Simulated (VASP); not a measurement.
# CuO (Tenorite) (Cc) in VASP: further runs, part 3 of 3

VASP 6.6.1. Earlier steps stand in the parts before.

### Step 5. Band structure, PBE

The input, INCAR:

```
ALGO = Normal
EDIFF = 1E-6
ENCUT = 550
GGA = PE
ISIF = 2
ISMEAR = -1
LASPH = True
LCHARG = False
LMAXMIX = 4
LREAL = False
LWAVE = False
NELM = 80
PREC = Accurate
SIGMA = 0.05
```

The input, KPOINTS:

```
k-points
0
Gamma
  10 10 5
```

The input, POSCAR:

```
CuO
1.0
    2.3446500000     -1.7134000000      0.0000000000
    2.3446500000      1.7134000000      0.0000000000
   -0.8605543552      0.0000000000      5.0594363927
Cu O
2 2
Direct
    0.4968000000      0.0032000000      0.5000000000
    0.0032000000      0.4968000000      0.0000000000
    0.4056000000      0.5714000000      0.7537000000
    0.5714000000      0.4056000000      0.2537000000
```

The input, KPOINTS_OPT:

```
path GYFLI,I1ZF1,YX1,XGN,MG
15
line-mode
reciprocal
 0.0000000000  0.0000000000  0.0000000000  G
-0.5000000000 -0.5000000000  0.0000000000  Y

-0.5000000000 -0.5000000000  0.0000000000  Y
-0.5249462874 -0.5249462874  0.3256415493  F

-0.5249462874 -0.5249462874  0.3256415493  F
-0.5000000000 -0.5000000000  0.5000000000  L

-0.5000000000 -0.5000000000  0.5000000000  L
-0.6336780905 -0.3663219095  0.5000000000  I

-0.3663219095  0.3663219095  0.5000000000  I1
 0.0000000000  0.0000000000  0.5000000000  Z

 0.0000000000  0.0000000000  0.5000000000  Z
-0.4750537126 -0.4750537126  0.6743584507  F1

-0.5000000000 -0.5000000000  0.0000000000  Y
-0.6126314136 -0.3873685864  0.0000000000  X1

-0.3873685864  0.3873685864  0.0000000000  X
 0.0000000000  0.0000000000  0.0000000000  G

 0.0000000000  0.0000000000  0.0000000000  G
-0.5000000000  0.0000000000  0.0000000000  N

-0.5000000000  0.0000000000  0.5000000000  M
 0.0000000000  0.0000000000  0.0000000000  G
```

Potentials or basis: VASP PAW PBE potentials, release 64 (Cu_GW, O_GW).

Run with:

```
$ cat potpaw_PBE.64/Cu_GW/POTCAR potpaw_PBE.64/O_GW/POTCAR > POTCAR
$ mpirun -np 1 vasp_std > vasp.out
```

OUTCAR:

```text
EDIFF = 1E-6
   ENCUT = 550
   GGA = PE
   ISIF = 2
   ISMEAR = -1
   LASPH = True
   LREAL = False
   NELM = 80
   PREC = Accurate

 ion  position               nearest neighbor table
   1  0.497  0.003  0.500-   4 1.91   3 1.93   4 1.98   3 2.02
   2  0.003  0.497  0.000-   3 1.91   4 1.93   3 1.98   4 2.02
   3  0.406  0.571  0.754-   2 1.91   1 1.93   2 1.98   1 2.02
   4  0.571  0.406  0.254-   1 1.91   2 1.93   1 1.98   2 2.02

  LATTYP: Found a base centered monoclinic cell.
 ALAT       =     4.6893000000
 B/A-ratio  =     0.7307700510
 C/A-ratio  =     1.0944277397
 COS(beta)  =    -0.1676807457

  Lattice vectors:

 A1 = (   2.3446500000,  -1.7134000000,   0.0000000000)
 A2 = (   2.3446500000,   1.7134000000,   0.0000000000)
 A3 = (  -0.8605543552,   0.0000000000,   5.0594363927)

Analysis of symmetry for initial positions (statically):
=====================================================================
 Subroutine PRICEL returns:
 Original cell was already a primitive cell.

 Routine SETGRP: Setting up the symmetry group for a
 base centered monoclinic supercell.

 Subroutine GETGRP returns: Found  2 space group operations
 (whereof  1 operations were pure point group operations)
 out of a pool of  4 trial point group operations.

The static configuration has the point symmetry C_1 .
 The point group associated with its full space group is C_1h.

Analysis of symmetry for dynamics (positions and initial velocities):
=====================================================================
 Subroutine PRICEL returns:
 Original cell was already a primitive cell.

 Routine SETGRP: Setting up the symmetry group for a
 base centered monoclinic supercell.

 Subroutine GETGRP returns: Found  2 space group operations
[... 123 lines left out ...]
   ISMEAR =    -1;   SIGMA  =   0.05  broadening in eV -4-tet -1-fermi 0-gaus
   EFERMI_NEDOS =   21; number of points for ismear=-14 and -15
   IALGO  =     38    algorithm
   IMIX   =      4    mixing-type and parameters
     AMIX     =   0.40;   BMIX     =  1.00
     AMIX_MAG =   1.60;   BMIX_MAG =  1.00
  volume/ion in A,a.u.               =      10.16        68.58
  Fermi-wavevector in a.u.,A,eV,Ry     =   1.542451  2.914811 32.370388  2.379156
  Thomas-Fermi vector in A             =   2.648254
   LORBIT       =      0    0 simple, 1 ext, 2 COOP (PROOUT), +10 PAW based schemes
   GGA     = PE    functional components
   LHFCALC =     F    Hartree Fock is set to
   AEXX    =    0.0000 exact exchange contribution
   IVDW    =     0    specifies the selected vdW correction
   LEPSILON=     F    determine dielectric tensor
   LRPA    =     F    only Hartree local field effects (RPA)
 non-spin polarized calculation
  energy-cutoff  :      550.00
  volume of cell :       40.65
 maximum number of plane-waves:      1208
 NGX is ok and might be reduce to    24
   NGX = 11   NGY = 11   NGZ = 19

 number of electron      34.0000000 magnetization

 Free energy of the ion-electron system (eV)
  ---------------------------------------------------
  ext. energy  EPLUGINS =         0.00000000
  ---------------------------------------------------
  free energy    TOTEN  =       -19.60044459 eV

  energy without entropy =      -19.58127703  energy(sigma->0) =      -19.59086081

 E-fermi :   4.3839     XC(G=0): -12.0100

 val. band max:        4.3675469959   @ k =  -0.2000   0.3000   0.4000
 cond. band min:       4.3869815015   @ k =  -0.4000   0.2000   0.4000
 fundamental gap:      0.0194345056
 Fermi energy:         4.3839045913

 k-point     1 :       0.0000    0.0000    0.0000
  band No.  band energies     occupation
      1     -15.5476      2.00000
      2     -14.2351      2.00000
      3      -3.7576      2.00000
      4      -1.1623      2.00000
      5      -0.8012      2.00000
      6       1.0006      2.00000
[... 565 lines left out ...]
     20      10.8608      0.00000
     21      13.3274      0.00000

 [... further k-points ...]

------------------------ aborting loop because EDIFF is reached ----------------------------------------

  FORCE on cell =-STRESS in cart. coord.  units (eV):
  Direction    XX          YY          ZZ          XY          YZ          ZX
  --------------------------------------------------------------------------------------
  -------------------------------------------------------------------------------------
  Total        1.1286269      1.4152749      0.9818472      0.0000000      0.0000000     -0.4225829
  in kB       44.4827933     55.7805082     38.6977377      0.0000000      0.0000000    -16.6553415
  external PRESSURE =      46.3203464 kB  Pullay stress =       0.0000000 kB

 VOLUME and BASIS-vectors are now :
 -----------------------------------------------------------------------------
  energy-cutoff  :      550.00
  volume of cell :       40.65
      direct lattice vectors                 reciprocal lattice vectors
     2.344650000 -1.713400000  0.000000000     0.213251445 -0.291817439  0.036271720
     2.344650000  1.713400000  0.000000000     0.213251445  0.291817439  0.036271720
    -0.860554355  0.000000000  5.059436393     0.000000000  0.000000000  0.197650474

 POSITION                                       TOTAL-FORCE (eV/Angst)
 -----------------------------------------------------------------------------------
      0.74205     -0.84573      2.52972        -0.628018     -0.346788      0.243886
      1.17233      0.84573      0.00000        -0.628018      0.346788      0.243886
      1.64212      0.28408      3.81330         0.628018     -0.296793     -0.243886
      2.07240     -0.28408      1.28358         0.628018      0.296793     -0.243886
 -----------------------------------------------------------------------------------
    total drift:                               -0.000189      0.000000     -0.000547

  FREE ENERGIE OF THE ION-ELECTRON SYSTEM (eV)
  ---------------------------------------------------
  free  energy   TOTEN  =       -19.6004445905 eV

  energy  without entropy=      -19.5812770273  energy(sigma->0) =      -19.59086081
```

stdout:

```text
POSCAR found type information on POSCAR CuO
 POSCAR found :  2 types and       4 ions
 scaLAPACK will be used
 LDA part: xc-table for (Slater+PW92), standard interpolation
 POSCAR, INCAR and KPOINTS ok, starting setup
 FFT: planning ... GRIDC
 FFT: planning ... GRID_SOFT
 FFT: planning ... GRID
 WAVECAR not read
 entering main loop
 Start KPOINTS_OPT (optional k-point list driver)
k-point batch [1-141\150]
k-point batch [142-150\150]
```

Wall time 70 s (1 thread of Intel Xeon 6975P-C (Granite Rapids), shared host); peak memory 0.32 GiB.

What came out:

```
Free energy             : -19.6004 eV
Pressure                : 4.6 GPa
Largest force           : 0.758 eV/Å
Band gap along the path : none (metal or under the smearing width)
```

Forces in eV/Å, atoms in the order of the input:
```
Cu  -0.628 -0.347  0.244
Cu  -0.628  0.347  0.244
O    0.628 -0.297 -0.244
O    0.628  0.297 -0.244
```

Levels at the corners of the path, in eV from the Fermi level:
```csv
point,band 14,band 15,band 16,band 17,band 18,band 19,band 20,band 21
Γ,-2.21,-2.13,-1.65,0.22,0.92,1.70,6.03,8.14
Y,-2.11,-1.67,-1.22,-0.65,1.07,3.37,7.04,8.54
Y,-2.11,-1.67,-1.22,-0.65,1.07,3.37,7.04,8.54
F,-1.84,-1.33,-1.32,-0.65,0.19,4.26,6.15,8.70
F,-1.84,-1.33,-1.32,-0.65,0.19,4.26,6.15,8.70
L,-1.65,-1.30,-1.30,-0.41,-0.41,5.22,5.22,8.99
L,-1.65,-1.30,-1.30,-0.41,-0.41,5.22,5.22,8.99
I,-1.80,-1.48,-1.48,-0.29,-0.29,5.86,5.86,9.08
I1,-1.80,-1.48,-1.48,-0.29,-0.29,5.86,5.86,9.08
Z,-2.23,-1.47,-1.47,0.25,0.25,3.92,3.92,11.67
Z,-2.23,-1.47,-1.47,0.25,0.25,3.92,3.92,11.67
F1,-1.84,-1.33,-1.32,-0.65,0.19,4.26,6.15,8.70
Y,-2.11,-1.67,-1.22,-0.65,1.07,3.37,7.04,8.54
X1,-2.00,-1.40,-1.33,-1.28,0.89,4.88,7.19,7.68
X,-2.00,-1.40,-1.33,-1.28,0.89,4.88,7.19,7.68
Γ,-2.21,-2.13,-1.65,0.22,0.92,1.70,6.03,8.14
Γ,-2.21,-2.13,-1.65,0.22,0.92,1.70,6.03,8.14
N,-1.59,-1.49,-1.39,-0.03,0.29,4.89,6.30,6.94
M,-2.14,-1.72,-1.59,-0.09,0.74,5.13,6.51,8.09
Γ,-2.21,-2.13,-1.65,0.22,0.92,1.70,6.03,8.14
```

Caveat: the run has no spin polarisation; semilocal functionals often make such compounds metallic where correlation or magnetic order opens a gap, which also shifts bond lengths.
